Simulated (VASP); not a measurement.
Runs of VASP 6.6.1 on Na3Bi. The structure is hexagonal, space group P6_3/mmc (No. 194). Conventional cell: a = 5.448 Å, b = 5.448 Å, c = 9.655 Å, α = 90.00°, β = 90.00°, γ = 120.00°. Around Bi (site symmetry -6m2) lie 11 Na at 3.15 to 3.53 Å. Na (site symmetry 3m) has 4 Bi at 3.22 to 3.53 Å and 7 Na at 3.22 to 3.53 Å as nearest neighbours. Na (site symmetry -6m2) is surrounded by 3 Bi at 3.15 Å and 6 Na at 3.53 Å. 

```csv
level,gap on the mesh (eV),pressure (GPa),relaxed volume (Å³/atom),largest force (eV/Å)
PBEsol+D3,none,0.0,(a),0.02
PBEsol+rVV10,none,0.0,30.33,0.01
PBEsol+D3(BJ),none,0.0,28.37,0.01
PBEsol+D4,none,0.0,30.12,0.01
```

Alike in all rows: task relaxation of cell and atoms; potentials or basis VASP PAW PBE potentials, release 64 (Bi_d, Na_pv); no spin polarisation; cell relaxed; k mesh 5 × 5 × 3; cutoff (eV) 600; smearing fermi-dirac 0.05 eV.

Problem. Estimate the missing entries.

Solution. (a) 29.30.

Caveats: the PAW data sets were made with another functional, which shifts forces and pressure a little; spin-orbit coupling is left out, which moves the levels of the heavy elements; pairwise dispersion overbinds metals, which lowers pressure and volume.

A k mesh can miss the band edges, and the runs leave out spin-orbit coupling on Bi.

A gap of «none» marks a metal or a gap under the smearing width.

Run times: 4 timed runs behind this (inputs of 8 atoms) took 13 to 31 min of wall time each, on one MPI rank of AMD EPYC 7571. Of these: PBEsol+D4 cell relaxation, 13 min; PBEsol+D3(BJ) cell relaxation, 14 min; PBEsol+D3 cell relaxation, 16 min. Launch command: `mpirun -np 1 vasp_std > vasp.out`. The times give a sense of scale, and aren't a controlled comparison. The hosts were shared with other jobs, which can slow a run.
